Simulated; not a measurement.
InRh, space group Pm-3m, a check of PAW against all-electron LAPW

Computed with the DFT code, driven from Python.

The cells in order, each with its output:

In [1]:
```python
from dataclasses import dataclass

import dft as az
import numpy as np
from tabulate import tabulate
```

In [2]:
```python
@dataclass
class Settings:
    xc: str = "lda"
    kmesh: tuple[int, ...] = (10, 10, 10)
```

In [3]:
```python
settings = Settings()
```

In [4]:
```python
def count_gap(report):
    # lowest empty less highest filled band, counting bands; zero where they overlap
    return max(report.get("gap_by_band_count_ev") or 0.0, 0.0)

xtal = (
    az.Lattice.from_parameters(3.196, 3.196, 3.196, alpha=90.0, beta=90.0, gamma=90.0)
    .atom("In", [0.5, 0.5, 0.5])
    .atom("Rh", [0.0, 0.0, 0.0])
)
```

In [5]:
```python
xtal.resolved().tree()["lattice"]
```
Out [5]:
```text
((3.196, 0.0, 0.0), (1.9569855850374705e-16, 3.196, 0.0),
 (1.9569855850374705e-16, 1.9569855850374705e-16, 3.1959999999999997))
```

In [6]:
```python
setup = (
    xtal.calculation()
    .functional(settings.xc)
    .kpoints(*settings.kmesh)
    .occupations(az.OccupationsMethod.GAUSSIAN)
    .stress()
    .forces()
    .band_table()
)
variants = {
    "PAW": setup.pseudopotentials("paw"),
    "LAPW": setup.pseudopotentials("all_electron", lapw=True),
}
# totals differ by the cores that each treatment holds, so compare what does not depend on them
rows = []
for label, variant in variants.items():
    rep = variant.run(threads=1).report
    levels = np.array(rep["eigenvalues_ev"][0]) - rep["fermi_energy_ev"]
    print(label, "levels at the first k-point near E_F:", np.round(levels[np.abs(levels) < 5], 3))
    rows.append((label, rep["n_electrons"], np.trace(rep["stress_gpa"]) / 3, count_gap(rep)))
print(tabulate(rows, headers=["treatment", "electrons in bands", "P GPa", "gap by band count eV"], floatfmt=".4f", tablefmt="plain"))
```
```text
DeckWarning: basis.ecutwfc = 420 eV, auto-derived from the records' recommended cutoffs: set by In (normal level)
PAW levels at the first k-point near E_F: [-3.409 -3.409 -1.244 -1.244 -1.244  4.481  4.481  4.481]
LAPW levels at the first k-point near E_F: [-3.411 -3.411 -1.244 -1.244 -1.244  4.476  4.476  4.476]
treatment      electrons in bands    P GPa    gap by band count eV
PAW                       30.0000  -5.7857                  0.0000
LAPW                      48.0000  -5.7371                  0.0000
```

PAW gives -5.786 GPa and LAPW -5.737 GPa, 0.049 GPa apart. They took 1.8 and 23.2 s of processor time.

Notes:
- The run is spin-unpolarised.
- The computed bands are complete only to about 5.7 eV above the Fermi level.
- A gap by band count of zero or less means overlapping bands, a metal.
- At these settings the cell as given stands under about -6 GPa, so it isn't at this functional's equilibrium volume.
- The structure is a deposited one; some such entries were measured under pressure or heat, so a shift against it needn't be the functional's error alone.
- Gaps and levels are Kohn-Sham values on a finite set of k-points, without spin-orbit coupling.
- Warnings are shown shortened and without file and line.
- Pressure is positive in compression; the treatments may keep other shells as core, so totals and counts of electrons can differ.
- It ran for 26 s on 1 thread of Arm Neoverse V2, on a shared host, peak memory 0.59 GiB.
